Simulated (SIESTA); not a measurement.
NiO2:

```
Ni O
1.0
     2.79878    0.00000    0.00000
    -1.39939    2.42382    0.00000
     0.00000    0.00000    4.61827
Ni O
1 2
Direct
  0.00000 0.00000 0.50000
  0.33333 0.66667 0.29396
  0.66667 0.33333 0.70604
```

The cell comes from a database or a generator and needn't be the stable form of this composition.

| Quantity | Value |
| --- | --- |
| Program | SIESTA 5.4.2 |
| Task | single point |
| Functional | PBE |
| Potentials or basis | PseudoDojo 0.4 standard (PBE files) |
| Basis | DZP (energy shift 0.003 Ry; two zetas on semicore shells) |
| Grid cutoff | 800 Ry |
| Energy shift | 0.003 Ry |
| k mesh | 11 × 11 × 6 |
| Occupations | fermi-dirac, width 0.05 eV |
| Spin | collinear spin, ferromagnetic start |
| Starting moments | [1.0, 0.0, 0.0] μB |

On this cell: pressure 5.2 GPa; largest force 0.353 eV/Å; net moment 0.00 μB per cell; band gap on the k mesh 0.88 eV, indirect (least direct gap 1.15 eV).

The same run follows on a disturbed copy (atoms moved at random, drawn with an rms of 0.05 Å):

```
CELL_PARAMETERS angstrom
2.79878 0.00000 0.00000
-1.39939 2.42382 0.00000
0.00000 0.00000 4.61827
ATOMIC_POSITIONS crystal
Ni 0.02051 0.02533 0.49286
O 0.32709 0.67812 0.29194
O 0.68161 0.33238 0.71194
```

Task: What does the disturbed cell give?

Result: The energy moves by +24.7 meV/atom; pressure 3.5 GPa; largest force 1.744 eV/Å; net moment 0.00 μB per cell; band gap on the k mesh 0.78 eV, indirect (least direct gap 1.05 eV).

Forces on the atoms (eV/Å):
```
Ni  -0.440 -1.075  1.301
O    0.747  0.405 -0.751
O   -0.307  0.669 -0.551
```

Stress tensor (GPa, compression positive):
```
 5.03 -2.07 -5.09
-2.07  4.50  1.53
-5.09  1.53  1.02
```

Caveats: short orbitals over semicore shells can move pressures by several GPa; an odd mesh through Γ misses points on the zone boundary, where band edges often lie; the basis of atomic orbitals isn't converged, which shifts pressures, moduli and gaps.

Of two timed runs behind this (PBE single point; inputs of 3 atoms), the shorter took 5.7 min of wall time and the longer 5.9 min, on one thread of Intel Xeon at 2.5 GHz (Skylake/Cascade Lake). Launch command: `siesta NiO2.fdf > NiO2.out 2>&1`. The hosts were shared, so the times are rough.
